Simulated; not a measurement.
**Calculated with an electronic-structure code: NaC, single run**

The command:

```bash
dft run input.yaml --threads 1 --pin off --max-ram 2560MiB --backend cpu --events-out ev --progress --plain --runs-dir out
```

Input:

```yaml
crystal:
  lattice:
    - [-2.108747, 3.221889, 2.711225]
    - [4.217495, 0.0, 0.0]
    - [2.108747, 3.221889, -2.711225]
  atoms:
    - { symbol: Na, position: [0.2446, 0.0, 0.2446] }
    - { symbol: Na, position: [0.7554, 0.0, 0.7554] }
    - { symbol: C, position: [0.3886, 0.3886, 0.6114] }
    - { symbol: C, position: [0.6114, 0.6114, 0.3886] }
  symmetry: { tolerance: 0.0003 }
kpoints:
  mp_grid: { grid: [5, 5, 5], shift: [0, 0, 0] }
  KSPACING: 0.3
magnetization:
  spin_polarized: false
scf:
  occupations: { method: fermi_dirac, width: 0.0141 }
  max_iter: 60
hamiltonian:
  pseudopotentials: { kind: paw }
  xc: pbe
basis:
  ecutwfc: 420
output:
  forces: true
  stress: true
  eigenvalues: true
```

Origin of the cell: a database entry, scaled a little.

Output:

```
Error: YAML parse error: error: line 14 column 3: unknown field `KSPACING`, expected one of mp_grid, list, band_path, initial_grid, further_shifts
  --> <input>:14:3
   |
12 | kpoints:
13 |   mp_grid: { grid: [5, 5, 5], shift: [0, 0, 0] }
14 |   KSPACING: 0.3
   |   ^ unknown field `KSPACING`, expected one of mp_grid, list, band_path, initial_grid, further_shifts
15 | magnetization:
16 |   spin_polarized: false
   |
```

What is wrong with this input?

It holds a keyword of another program: `kpoints.KSPACING` typed as 0.3. The input was rejected before any iteration.

Time and hardware: the run behind this (4 atoms in its input) lasted 0.03 s of wall time on one thread of Intel Xeon Platinum 8488C (Sapphire Rapids). The host was shared, and the program was a development build.
